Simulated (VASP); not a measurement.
# TiS (P-6m2) in VASP: a series of runs, part 2 of 2

VASP 6.6.1. Earlier steps stand in the parts before.

## 4. Single point, PBE

File INCAR:

```
SYSTEM = TiS
PREC = Accurate
ENCUT = 500
EDIFF = 1E-7
ISMEAR = 0
SIGMA = 0.02
LREAL = .False.
LASPH = .True.
NELM = 80
ALGO = Normal
ISIF = 2
LWAVE = .False.
LCHARG = .True.
GGA = PE
LELF = .True.
LVHAR = .True.
NBANDS = 16
```

File KPOINTS:

```
Automatic mesh
0
Gamma
  5 5 4
  0 0 0
```

File POSCAR:

```
TiS
1.0
    3.2671707815      0.0000000000      0.0000000000
   -1.6335853908      2.8294528953      0.0000000000
    0.0000000000      0.0000000000      3.2170621100
Ti S
1 1
Direct
    0.6666666667      0.3333333333      0.0000000000
    0.0000000000      0.0000000000      0.5000000000
```

Potentials or basis: VASP PAW PBE potentials, release 64 (Ti_sv_GW, S_GW).

Command:

```sh
$ cat potpaw_PBE.64/Ti_sv_GW/POTCAR potpaw_PBE.64/S_GW/POTCAR > POTCAR
$ mpirun -np 1 vasp_std > vasp.out
```

OUTCAR:

```text
SYSTEM = TiS
   PREC = Accurate
   ENCUT = 500
   EDIFF = 1E-7
   ISMEAR = 0
   LREAL = .False.
   LASPH = .True.
   NELM = 80
   ISIF = 2
   GGA = PE

 ion  position               nearest neighbor table
   1  0.667  0.333  0.000-   2 2.48   2 2.48   2 2.48   2 2.48   2 2.48   2 2.48
   2  0.000  0.000  0.500-   1 2.48   1 2.48   1 2.48   1 2.48   1 2.48   1 2.48

  LATTYP: Found a hexagonal cell.
 ALAT       =     3.2671707815
 C/A-ratio  =     0.9846629776

  Lattice vectors:

 A1 = (   3.2671707815,   0.0000000000,   0.0000000000)
 A2 = (  -1.6335853908,   2.8294528953,   0.0000000000)
 A3 = (   0.0000000000,   0.0000000000,   3.2170621100)

Analysis of symmetry for initial positions (statically):
=====================================================================
 Subroutine PRICEL returns:
 Original cell was already a primitive cell.

 Routine SETGRP: Setting up the symmetry group for a
 hexagonal supercell.

 Subroutine GETGRP returns: Found 12 space group operations
 (whereof 12 operations were pure point group operations)
 out of a pool of 24 trial point group operations.

The static configuration has the point symmetry D_3h.

Analysis of symmetry for dynamics (positions and initial velocities):
=====================================================================
 Subroutine PRICEL returns:
 Original cell was already a primitive cell.

 Routine SETGRP: Setting up the symmetry group for a
 hexagonal supercell.

 Subroutine GETGRP returns: Found 12 space group operations
 (whereof 12 operations were pure point group operations)
 out of a pool of 24 trial point group operations.

The dynamic configuration has the point symmetry D_3h.

 Subroutine INISYM returns: Found 12 space group operations
 (whereof 12 operations are pure point group operations),
 and found     1 'primitive' translations

----------------------------------------------------------------------------------------

                                     Primitive cell

  volume of cell :      29.7395

  direct lattice vectors                    reciprocal lattice vectors
     3.267170781  0.000000000  0.000000000     0.306075215  0.176712608  0.000000000
    -1.633585391  2.829452895  0.000000000     0.000000000  0.353425216  0.000000000
     0.000000000  0.000000000  3.217062110     0.000000000  0.000000000  0.310842615

  length of vectors
     3.267170781  3.267170782  3.217062110     0.353425216  0.353425216  0.310842615

  position of ions in fractional coordinates (direct lattice)
     0.666666667  0.333333333  0.000000000
     0.000000000  0.000000000  0.500000000

  ion indices of the primitive-cell ions
   primitive index   ion index
                 1           1
                 2           2

----------------------------------------------------------------------------------------

 KPOINTS: Automatic mesh

Automatic generation of k-mesh.
 Grid dimensions read from file:
 generate k-points for:    5    5    4

 Generating k-lattice:

  Cartesian coordinates                     Fractional coordinates (reciprocal lattice)
     0.061215043  0.035342522  0.000000000     0.200000000  0.000000000  0.000000000
     0.000000000  0.070685043  0.000000000     0.000000000  0.200000000  0.000000000
     0.000000000  0.000000000  0.077710654     0.000000000  0.000000000  0.250000000

  Length of vectors
     0.070685043  0.070685043  0.077710654

  Shift w.r.t. Gamma in fractional coordinates (k-lattice)
     0.000000000  0.000000000  0.000000000

 Subroutine IBZKPT returns following result:
 ===========================================

 Found     15 irreducible k-points:

 Following reciprocal coordinates:
            Coordinates               Weight
  0.000000  0.000000  0.000000      1.000000
  0.200000 -0.000000  0.000000      6.000000
  0.400000  0.000000  0.000000      6.000000
  0.200000  0.200000  0.000000      6.000000
  0.400000  0.200000  0.000000      6.000000
  0.000000  0.000000  0.250000      2.000000
  0.200000 -0.000000  0.250000     12.000000
  0.400000  0.000000  0.250000     12.000000
  0.200000  0.200000  0.250000     12.000000
  0.400000  0.200000  0.250000     12.000000
  0.000000  0.000000  0.500000      1.000000
  0.200000 -0.000000  0.500000      6.000000
  0.400000  0.000000  0.500000      6.000000
  0.200000  0.200000  0.500000      6.000000
  0.400000  0.200000  0.500000      6.000000
   k-points           NKPTS =     15   k-points in BZ     NKDIM =     15   number of bands    NBANDS=     16
   number of dos      NEDOS =    301   number of ions     NIONS =      2
   total plane-waves  NPLWV =  13824
   dimension x,y,z NGX =    24 NGY =   24 NGZ =   24
   dimension x,y,z NGXF=    48 NGYF=   48 NGZF=   48
   ions per type =               1   1
   NGX,Y,Z   is equivalent  to a cutoff of  12.21, 12.21, 12.40 a.u.
   NGXF,Y,Z  is equivalent  to a cutoff of  24.42, 24.42, 24.80 a.u.
 SYSTEM =  TiS
   PREC   = accura    normal or accurate (medium, high low for compatibility)
   ISTART =      0    job   : 0-new  1-cont  2-samecut
   ICHARG =      2    charge: 1-file 2-atom 10-const
   ISPIN  =      1    spin polarized calculation?
   LNONCOLLINEAR =      F non collinear calculations
   LSORBIT =      F    spin-orbit coupling
   LASPH  =      T    aspherical Exc in radial PAW
   ENCUT  =  500.0 eV  36.75 Ry    6.06 a.u.   5.96  5.96  5.87*2*pi/ulx,y,z
   NELM   =     80;   NELMIN=  2; NELMDL= -5     # of ELM steps
   EDIFF  = 0.1E-06   stopping-criterion for ELM
   LREAL  =      F    real-space projection
   EDIFFG = 0.1E-05   stopping-criterion for IOM
   NSW    =      0    number of steps for IOM
   IBRION =     -1    ionic relax: 0-MD 1-quasi-New 2-CG
   NFREE  =      0    steps in history (QN), initial steepest desc. (CG)
   ISIF   =      2    stress and relaxation
   ISYM   =      2    0-nonsym 1-usesym 2-fastsym
   POTIM  = 0.5000    time-step for ionic-motion
   TEBEG  =    0.0;   TEEND  =   0.0 temperature during run
   PSTRESS=    0.0 pullay stress
   NELECT =      18.0000    total number of electrons
   NUPDOWN=      -1.0000    fix difference up-down
   EMIN   =  10.00;   EMAX   =-10.00  energy-range for DOS
   EFERMI =   0.00;   METHOD = LEGACY
   ISMEAR =     0;   SIGMA  =   0.02  broadening in eV -4-tet -1-fermi 0-gaus
   EFERMI_NEDOS =   21; number of points for ismear=-14 and -15
   IALGO  =     38    algorithm
   IMIX   =      4    mixing-type and parameters
     AMIX     =   0.40;   BMIX     =  1.00
     AMIX_MAG =   1.60;   BMIX_MAG =  1.00
  volume/ion in A,a.u.               =      14.87       100.35
  Fermi-wavevector in a.u.,A,eV,Ry     =   1.384802  2.616897 26.091582  1.917677
  Thomas-Fermi vector in A             =   2.509272
   LORBIT       =      0    0 simple, 1 ext, 2 COOP (PROOUT), +10 PAW based schemes
   GGA     = PE    functional components
   LHFCALC =     F    Hartree Fock is set to
   AEXX    =    0.0000 exact exchange contribution
   IVDW    =     0    specifies the selected vdW correction
   LEPSILON=     F    determine dielectric tensor
   LRPA    =     F    only Hartree local field effects (RPA)
 non-spin polarized calculation
 Gauss-broadening in eV      SIGMA  =   0.02
  energy-cutoff  :      500.00
  volume of cell :       29.74
 maximum number of plane-waves:       772
 NGX is ok and might be reduce to    24
   NGX = 11   NGY = 11   NGZ = 11

 number of electron      17.9999996 magnetization

 Free energy of the ion-electron system (eV)
  ---------------------------------------------------
  ext. energy  EPLUGINS =         0.00000000
  ---------------------------------------------------
  free energy    TOTEN  =       -17.11974584 eV

  energy without entropy =      -17.11946839  energy(sigma->0) =      -17.11960712

 E-fermi :   9.9745     XC(G=0): -11.7626

 val. band max:        9.7623152080   @ k =   0.0000   0.0000   0.5000
 cond. band min:       9.9758941915   @ k =   0.0000   0.0000   0.2500
 fundamental gap:      0.2135789835
 Fermi energy:         9.9745335612

 k-point     1 :       0.0000    0.0000    0.0000
  band No.  band energies     occupation
      1     -47.4251      2.00000
      2     -23.7464      2.00000
      3     -23.5692      2.00000
      4     -23.5692      2.00000
      5      -5.9436      2.00000
      6       6.6611      2.00000
[... 262 lines left out ...]
      3     -23.7185      2.00000
      4     -23.6365      2.00000
      5      -3.6666      2.00000
      6       3.5012      2.00000
[... 8 lines left out ...]
     15      15.4474      0.00000
     16      17.4818      0.00000

------------------------ aborting loop because EDIFF is reached ----------------------------------------

  FORCE on cell =-STRESS in cart. coord.  units (eV):
  Direction    XX          YY          ZZ          XY          YZ          ZX
  --------------------------------------------------------------------------------------
  -------------------------------------------------------------------------------------
  Total        0.0066738      0.0066738     -0.0784052     -0.0000000     -0.0000000      0.0000000
  in kB        0.3595408      0.3595408     -4.2239796     -0.0000000     -0.0000000      0.0000000
  external PRESSURE =      -1.1682994 kB  Pullay stress =       0.0000000 kB

 VOLUME and BASIS-vectors are now :
 -----------------------------------------------------------------------------
  energy-cutoff  :      500.00
  volume of cell :       29.74
      direct lattice vectors                 reciprocal lattice vectors
     3.267170781  0.000000000  0.000000000     0.306075215  0.176712608  0.000000000
    -1.633585391  2.829452895  0.000000000     0.000000000  0.353425216  0.000000000
     0.000000000  0.000000000  3.217062110     0.000000000  0.000000000  0.310842615

 POSITION                                       TOTAL-FORCE (eV/Angst)
 -----------------------------------------------------------------------------------
      1.63359      0.94315      0.00000        -0.000000      0.000000      0.000000
      0.00000      0.00000      1.60853         0.000000      0.000000      0.000000
 -----------------------------------------------------------------------------------
    total drift:                               -0.000000      0.000000      0.000000

  FREE ENERGIE OF THE ION-ELECTRON SYSTEM (eV)
  ---------------------------------------------------
  free  energy   TOTEN  =       -17.1197458437 eV

  energy  without entropy=      -17.1194683871  energy(sigma->0) =      -17.11960712
```

OSZICAR:

```text
N       E                     dE             d eps       ncg     rms          rms(c)
DAV:   1     0.128629627587E+03    0.12863E+03   -0.10259E+04   616   0.118E+03
DAV:   2    -0.130329394601E+02   -0.14166E+03   -0.13477E+03   776   0.486E+02
DAV:   3    -0.206013586653E+02   -0.75684E+01   -0.75278E+01   792   0.102E+02
DAV:   4    -0.207560164568E+02   -0.15466E+00   -0.15453E+00   552   0.126E+01
DAV:   5    -0.207732770398E+02   -0.17261E-01   -0.17259E-01   880   0.413E+00    0.933E+00
DAV:   6    -0.171796525366E+02    0.35936E+01   -0.14610E+01   824   0.589E+01    0.293E+00
DAV:   7    -0.171420680061E+02    0.37585E-01   -0.61386E-01   768   0.153E+01    0.146E+00
DAV:   8    -0.171255400718E+02    0.16528E-01   -0.12477E-01   800   0.401E+00    0.416E-01
DAV:   9    -0.171197153954E+02    0.58247E-02   -0.19151E-02   816   0.234E+00    0.911E-02
DAV:  10    -0.171199323200E+02   -0.21692E-03   -0.13776E-03   760   0.486E-01    0.737E-02
DAV:  11    -0.171197952839E+02    0.13704E-03   -0.12016E-03   856   0.641E-01    0.466E-02
DAV:  12    -0.171197456252E+02    0.49659E-04   -0.22759E-04   800   0.296E-01    0.389E-03
DAV:  13    -0.171197457321E+02   -0.10683E-06   -0.70590E-06   720   0.386E-02    0.166E-03
DAV:  14    -0.171197460028E+02   -0.27075E-06   -0.33171E-07   592   0.903E-03    0.223E-03
DAV:  15    -0.171197458454E+02    0.15742E-06   -0.35062E-07   504   0.152E-02    0.201E-04
DAV:  16    -0.171197458437E+02    0.16828E-08   -0.10287E-07   400   0.319E-03
   1 F= -.17119746E+02 E0= -.17119607E+02  d E =-.277457E-03
```

Wall time 5.9 s (1 thread of Intel Xeon 6975P-C (Granite Rapids), shared host); peak memory 0.15 GiB.

Results:

* Free energy: -17.1197 eV
* Pressure: -0.1 GPa
* Band gap on the k mesh: none (metal or under the smearing width)

Caveat: the k mesh is coarse (spacing up to 0.49 Å⁻¹), so the values aren't converged.

## 5. Overview

| level | potentials or basis | cutoff (eV) | smearing | share of exact exchange | grid for exact exchange (PRECFOCK) | exchange at q = 0 | gap on the mesh (eV) | pressure (GPa) |
| --- | --- | --- | --- | --- | --- | --- | --- | --- |
| PBE0(alpha) | VASP PAW PBE potentials, release 64 (Ti_sv, S) | 520 | fermi-dirac 0.05 eV | 0.4 | Fast | truncated | none | -7.3 |
| PBE0(alpha) | VASP PAW PBE potentials, release 64 (Ti_sv, S) | 520 | fermi-dirac 0.05 eV | 0.5 | Fast | truncated | none | -9.0 |
| PBE | VASP PAW PBE potentials, release 64 (Ti_sv_GW, S_GW) | 500 | gaussian 0.02 eV | - | - | - | none | -0.1 |

Alike in all rows: task single point; no spin polarisation; cell as given; k mesh 5 × 5 × 4; the mesh is coarse, so values aren't converged.

Caveats: all runs use coarse meshes; the PAW data sets were made with another functional, which shifts forces and pressure a little (some runs).

Total energies depend on the potentials used, so only differences within one code and one set of settings carry meaning.
